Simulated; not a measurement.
# AlCu₃: symmetry broken, then relaxed

Level of theory: DFT PBEsol, scalar-relativistic, plane waves, PAW. Settings: plane waves to 420 eV, k-mesh 10×10×10 (Γ-centred), Gaussian smearing 0.15 eV. No spin polarisation. Energies are free energies at this smearing, counted from the undisturbed cell; pressure is positive in compression.

Reference structure (relaxed at this level; it needn't be the usual structure):

```yaml
crystal:
  lattice:
    - [0.00000, 2.88347, 2.88347]
    - [2.88347, 0.00000, 2.88347]
    - [2.88347, 2.88347, 0.00000]
  atoms:
    - { symbol: Al, position: [0.00000, 0.00000, 0.00000] }
    - { symbol: Cu, position: [0.50000, 0.50000, 0.50000] }
    - { symbol: Cu, position: [0.25000, 0.25000, 0.25000] }
    - { symbol: Cu, position: [0.75000, 0.75000, 0.75000] }
```

The atoms are displaced (Å, in the unstrained cell):

| atom | ux | uy | uz |
| --- | --- | --- | --- |
| Al1 | -0.138 | -0.057 | 0.110 |
| Cu2 | 0.101 | -0.157 | -0.008 |
| Cu3 | 0.075 | 0.227 | -0.155 |
| Cu4 | -0.038 | -0.014 | 0.054 |

Cell and atoms are then relaxed.

**Question.** Does the relaxation return to the undisturbed structure?

**Answer.** No. It ends 22.2 meV/atom below it. The disturbance itself cost 250.2 meV/atom. The final space group reads I4/mmm (tolerance 0.05 Å) and the volume changes by -0.28 %.

Final structure:

```
CELL_PARAMETERS angstrom
0.00071 3.68060 2.54860
2.54929 0.00001 2.54930
2.54859 3.68060 0.00071
ATOMIC_POSITIONS crystal
Al 0.00000 0.99999 0.00000
Cu 0.50000 0.50000 0.50000
Cu 0.24999 0.25001 0.24999
Cu 0.75001 0.75000 0.75001
```

The relaxation, step by step (energy from the first step; small jumps at an unchanged geometry come where the plane waves are selected anew for the new cell):

```
step  ΔE (meV/atom) largest force component (eV/Å) pressure (GPa)
   1            0.0                           3.313           10.55
   2         -156.6                           1.805            5.16
   4         -250.2                           0.003            0.00
   5         -250.2                           0.001            0.00
   6         -250.3                           0.005           -0.01
   8         -250.8                           0.001            0.07
   9         -252.3                           0.026            0.22
  11         -253.1                           0.020            0.13
  12         -252.7                           0.185            0.77
  13         -255.0                           0.015           -0.59
  15         -255.4                           0.002            0.01
  16         -260.9                           0.002            0.89
  17         -262.7                           0.001            0.84
  19         -267.4                           0.053            0.61
  20         -270.1                           0.107            0.08
  22         -271.3                           0.002            0.04
  23         -271.3                           0.000           -0.01
  24         -272.3                           0.000            0.21
  26         -272.4                           0.000            0.03
  27         -272.5                           0.000            0.03
```

Frames along the relaxation (Å, eV/Å):

```xyz
4
Lattice="0.000 2.883 2.883 2.883 0.000 2.883 2.883 2.883 0.000" Properties=species:S:1:pos:R:3:forces:R:3 pbc="T T T" step=1
Al   -0.138   -0.057    0.110    2.562    2.111   -2.270
Cu    2.984    2.727    2.875   -1.628    1.824   -0.302
Cu    1.517    1.669    1.286   -1.148   -3.313    2.882
Cu    4.287    4.312    4.379    0.213   -0.621   -0.310
4
Lattice="0.005 2.872 2.891 2.885 0.010 2.887 2.887 2.870 0.007" Properties=species:S:1:pos:R:3:forces:R:3 pbc="T T T" step=2
Al   -0.088   -0.025    0.062    1.207    0.943   -1.052
Cu    2.957    2.765    2.889   -0.903    1.223   -0.155
Cu    1.494    1.589    1.342   -0.468   -1.805    1.421
Cu    4.301    4.298    4.385    0.163   -0.362   -0.213
4
Lattice="0.000 2.897 2.883 2.871 0.000 2.883 2.872 2.897 0.000" Properties=species:S:1:pos:R:3:forces:R:3 pbc="T T T" step=4
Al    0.000    0.000    0.000    0.001    0.000   -0.001
Cu    2.872    2.897    2.883   -0.002   -0.001   -0.001
Cu    1.436    1.448    1.441    0.000    0.001    0.003
Cu    4.307    4.345    4.325    0.000    0.000   -0.001
4
Lattice="0.000 2.897 2.883 2.872 0.000 2.883 2.871 2.897 0.000" Properties=species:S:1:pos:R:3:forces:R:3 pbc="T T T" step=5
Al    0.000    0.000    0.000    0.000    0.000    0.000
Cu    2.872    2.897    2.883    0.000    0.000    0.000
Cu    1.436    1.449    1.441    0.000    0.000    0.001
Cu    4.307    4.346    4.325    0.000    0.000    0.000
4
Lattice="0.000 2.900 2.881 2.872 0.000 2.881 2.871 2.900 0.001" Properties=species:S:1:pos:R:3:forces:R:3 pbc="T T T" step=6
Al    0.000    0.000    0.000   -0.002   -0.001    0.002
Cu    2.871    2.900    2.881    0.003    0.002    0.001
Cu    1.436    1.450    1.441   -0.001   -0.001   -0.005
Cu    4.307    4.350    4.321   -0.001    0.001    0.001
4
Lattice="0.000 2.974 2.839 2.840 0.000 2.839 2.840 2.974 0.000" Properties=species:S:1:pos:R:3:forces:R:3 pbc="T T T" step=8
Al    0.000    0.000    0.000    0.000    0.000    0.000
Cu    2.840    2.974    2.839    0.001    0.000    0.000
Cu    1.420    1.487    1.420    0.000    0.000   -0.001
Cu    4.259    4.461    4.259    0.000    0.000    0.000
4
Lattice="0.000 3.116 2.756 2.791 0.001 2.756 2.789 3.114 0.002" Properties=species:S:1:pos:R:3:forces:R:3 pbc="T T T" step=9
Al    0.001    0.001   -0.001   -0.010   -0.004    0.010
Cu    2.788    3.114    2.757    0.017    0.011    0.005
Cu    1.395    1.559    1.382   -0.004   -0.011   -0.026
Cu    4.185    4.672    4.134   -0.003    0.003    0.012
4
Lattice="0.000 3.394 2.625 2.656 0.000 2.625 2.658 3.396 -0.002" Properties=species:S:1:pos:R:3:forces:R:3 pbc="T T T" step=11
Al   -0.001   -0.001    0.001    0.008    0.003   -0.007
Cu    2.659    3.396    2.625   -0.012   -0.008   -0.002
Cu    1.328    1.697    1.310    0.002    0.008    0.020
Cu    3.985    5.094    3.938    0.002   -0.003   -0.010
4
Lattice="0.000 3.296 2.698 2.646 -0.005 2.702 2.657 3.312 -0.016" Properties=species:S:1:pos:R:3:forces:R:3 pbc="T T T" step=12
Al   -0.011   -0.007    0.007    0.103    0.037   -0.068
Cu    2.666    3.312    2.694   -0.124   -0.079   -0.026
Cu    1.324    1.641    1.323    0.012    0.073    0.185
Cu    3.976    4.959    4.052    0.009   -0.031   -0.090
4
Lattice="-0.001 3.289 2.695 2.702 0.000 2.695 2.703 3.288 0.000" Properties=species:S:1:pos:R:3:forces:R:3 pbc="T T T" step=13
Al    0.000    0.000    0.001   -0.004    0.000   -0.015
Cu    2.703    3.288    2.696   -0.005    0.008   -0.007
Cu    1.351    1.645    1.346    0.005   -0.009    0.012
Cu    4.053    4.932    4.041    0.004    0.001    0.009
4
Lattice="0.000 3.320 2.679 2.679 0.000 2.679 2.679 3.320 0.000" Properties=species:S:1:pos:R:3:forces:R:3 pbc="T T T" step=15
Al    0.000    0.000    0.000   -0.002    0.000    0.000
Cu    2.679    3.320    2.679    0.000    0.001   -0.001
Cu    1.339    1.660    1.339    0.001   -0.001    0.000
Cu    4.018    4.980    4.018    0.001    0.000    0.001
4
Lattice="0.000 3.320 2.679 2.679 0.000 2.679 2.679 3.320 0.000" Properties=species:S:1:pos:R:3:forces:R:3 pbc="T T T" step=16
Al    0.000    0.000    0.000   -0.002    0.000    0.000
Cu    2.679    3.320    2.679    0.000    0.001   -0.001
Cu    1.339    1.660    1.339    0.001   -0.001    0.000
Cu    4.018    4.980    4.018    0.001    0.000    0.001
4
Lattice="0.000 3.356 2.665 2.664 0.000 2.665 2.665 3.356 0.000" Properties=species:S:1:pos:R:3:forces:R:3 pbc="T T T" step=17
Al    0.000    0.000    0.000   -0.001    0.000    0.000
Cu    2.665    3.356    2.665    0.000    0.000   -0.001
Cu    1.332    1.678    1.332    0.001    0.000    0.000
Cu    3.997    5.034    3.997    0.000    0.000    0.001
4
Lattice="-0.001 3.489 2.617 2.615 0.001 2.615 2.613 3.486 0.002" Properties=species:S:1:pos:R:3:forces:R:3 pbc="T T T" step=19
Al    0.004    0.002    0.006   -0.041    0.001   -0.053
Cu    2.613    3.483    2.619    0.011    0.050   -0.009
Cu    1.305    1.749    1.308    0.016   -0.047    0.010
Cu    3.919    5.231    3.920    0.015   -0.005    0.052
4
Lattice="0.000 3.605 2.574 2.573 0.000 2.574 2.574 3.606 -0.001" Properties=species:S:1:pos:R:3:forces:R:3 pbc="T T T" step=20
Al   -0.009   -0.001   -0.011    0.084   -0.030    0.107
Cu    2.576    3.617    2.572   -0.028   -0.106   -0.009
Cu    1.290    1.794    1.290   -0.028    0.095   -0.018
Cu    3.864    5.408    3.870   -0.027    0.041   -0.081
4
Lattice="-0.001 3.647 2.559 2.557 0.000 2.557 2.559 3.647 -0.001" Properties=species:S:1:pos:R:3:forces:R:3 pbc="T T T" step=22
Al    0.000    0.000    0.000    0.002   -0.001    0.002
Cu    2.557    3.647    2.558    0.000   -0.001   -0.001
Cu    1.279    1.823    1.279    0.000    0.001    0.000
Cu    3.836    5.470    3.836   -0.001    0.001    0.000
4
Lattice="-0.001 3.654 2.557 2.556 0.000 2.556 2.556 3.654 -0.001" Properties=species:S:1:pos:R:3:forces:R:3 pbc="T T T" step=23
Al    0.000    0.000    0.000    0.000    0.000    0.000
Cu    2.556    3.654    2.556    0.000    0.000    0.000
Cu    1.278    1.827    1.278    0.000    0.000    0.000
Cu    3.833    5.481    3.834    0.000    0.000    0.000
4
Lattice="-0.001 3.654 2.557 2.556 0.000 2.556 2.556 3.654 -0.001" Properties=species:S:1:pos:R:3:forces:R:3 pbc="T T T" step=24
Al    0.000    0.000    0.000    0.000    0.000    0.000
Cu    2.556    3.654    2.556    0.000    0.000    0.000
Cu    1.278    1.827    1.278    0.000    0.000    0.000
Cu    3.833    5.481    3.834    0.000    0.000    0.000
4
Lattice="0.001 3.681 2.549 2.549 0.000 2.549 2.549 3.681 0.001" Properties=species:S:1:pos:R:3:forces:R:3 pbc="T T T" step=26
Al    0.000    0.000    0.000    0.000    0.000    0.000
Cu    2.549    3.681    2.549    0.000    0.000    0.000
Cu    1.275    1.840    1.275    0.000    0.000    0.000
Cu    3.824    5.521    3.824    0.000    0.000    0.000
4
Lattice="0.001 3.681 2.549 2.549 0.000 2.549 2.549 3.681 0.001" Properties=species:S:1:pos:R:3:forces:R:3 pbc="T T T" step=27
Al    0.000    0.000    0.000    0.000    0.000    0.000
Cu    2.549    3.681    2.549    0.000    0.000    0.000
Cu    1.275    1.840    1.275    0.000    0.000    0.000
Cu    3.824    5.521    3.824    0.000    0.000    0.000
```

Wall times with 4 atoms in the input, where recorded: PBEsol single point (2 runs), 1.9 to 29 s each; PBEsol cell relaxation, 15 min. They ran on 2 threads of Intel Xeon Platinum 8488C (Sapphire Rapids). Launch command: `dft run input.yaml --threads 2 --pin off --max-ram 5120MiB --backend cpu --events-out ev --progress --plain --runs-dir out`. This isn't a like-for-like benchmark. The hosts were shared with other jobs. The program was a development build.
